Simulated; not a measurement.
# Does relaxation matter for the field gradients of Na₃RhN₆O₁₂?

Start: a COD entry, atoms as given.

Space group R-3m:H (No. 166); a = 7.9601, c = 14.8191 Å, γ = 120.00°.

| site | Wyckoff | site symmetry | x | y | z |
| --- | --- | --- | --- | --- | --- |
| Na1 | 3b | -3m | 0.0000 | 0.0000 | 0.5000 |
| Na2 | 6c | 3m | 0.0000 | 0.0000 | 0.2657 |
| Rh | 3a | -3m | 0.0000 | 0.0000 | 0.0000 |
| N | 18h | .m | 0.7917 | 0.5833 | 0.4090 |
| O11 | 18h | .m | 0.7909 | 0.5817 | 0.4921 |
| O17 | 18h | .m | 0.8715 | 0.7430 | 0.3697 |

One atom of each set is listed; the run and its k-mesh use a cell of 22 atoms with edges of 6.75, 6.75, 6.75 Å.

Computed with an electronic-structure code: DFT, PBE, plane waves and PAW, scalar-relativistic, 420 eV cutoff, Γ-centred 4×4×4 k-points, Fermi–Dirac smearing 0.02 eV.

The largest force at the start is 0.37 eV/Å. Relaxing the ions at fixed cell moves them by 0.026 Å at most (atom 6, N) and 0.023 Å rms. End positions:

Na1 (0.0000, 0.0000, 0.5000)
Na2 (0.0000, 0.0000, 0.2663)
Rh (0.0000, 0.0000, 0.0000)
N (0.7928, 0.5857, 0.4104)
O11 (0.7914, 0.5828, 0.4938)
O17 (0.8725, 0.7449, 0.3708)

```csv
site,moved (Å),first shell before,first shell after,V_zz before (10²¹ V/m²),η before
Na1,0.000,12 O at 2.62–2.89 Å,12 O at 2.60–2.88 Å,-0.25,0.00
Na2,0.009,6 O at 2.33–2.35 Å,6 O at 2.33–2.34 Å,-0.82,0.00
Rh,0.000,6 N at 2.06 Å,6 N at 2.08 Å,-0.72,0.00
N,0.026,"2 O at 1.23–1.25 Å, 1 Rh at 2.06 Å","2 O at 1.24 Å, 1 Rh at 2.08 Å",-6.45,0.03
O11,0.026,1 N at 1.23 Å,1 N at 1.24 Å,-19.57,0.63
O17,0.021,1 N at 1.25 Å,1 N at 1.24 Å,-19.57,0.74
```

Question: What are V_zz and η after the relaxation?

Answer: 

| site | V_zz after | η after | change of V_zz |
| --- | --- | --- | --- |
| Na1 | -0.29 | 0.00 | -0.04 |
| Na2 | -0.82 | 0.00 | 0.00 |
| Rh | -0.66 | 0.00 | +0.06 |
| N | -6.49 | 0.03 | -0.04 |
| O11 | -19.53 | 0.64 | +0.04 |
| O17 | -19.54 | 0.73 | +0.03 |

The largest change of V_zz is on Rh, from -0.72 to -0.66. The whole tensor moves most on O11, by 0.46 along its most changed direction. In per cent, |V_zz| changes by +1 on Na, -8 on Rh, +1 on N, 0 on O (all sites that start above 0.5).

Without spin–orbit coupling (the program notes it for Rh) the gradients can shift by some per cent, and by up to a factor of two, as the program warns. With these PAW files V_zz is typically within 2 to 3 % of all-electron values, but misses above 10 % occur on Rh.

Cost: of two timed runs behind this (inputs of 22 atoms), the shorter took 28 s of wall time and the longer 70 s, on one thread of Arm Neoverse V2. Launch command: `dft run input.yaml --threads 1 --pin off --max-ram 3072MiB --backend cpu --events-out ev --progress --plain --runs-dir out`. The hosts were shared, so the times are rough. The program was a development build.
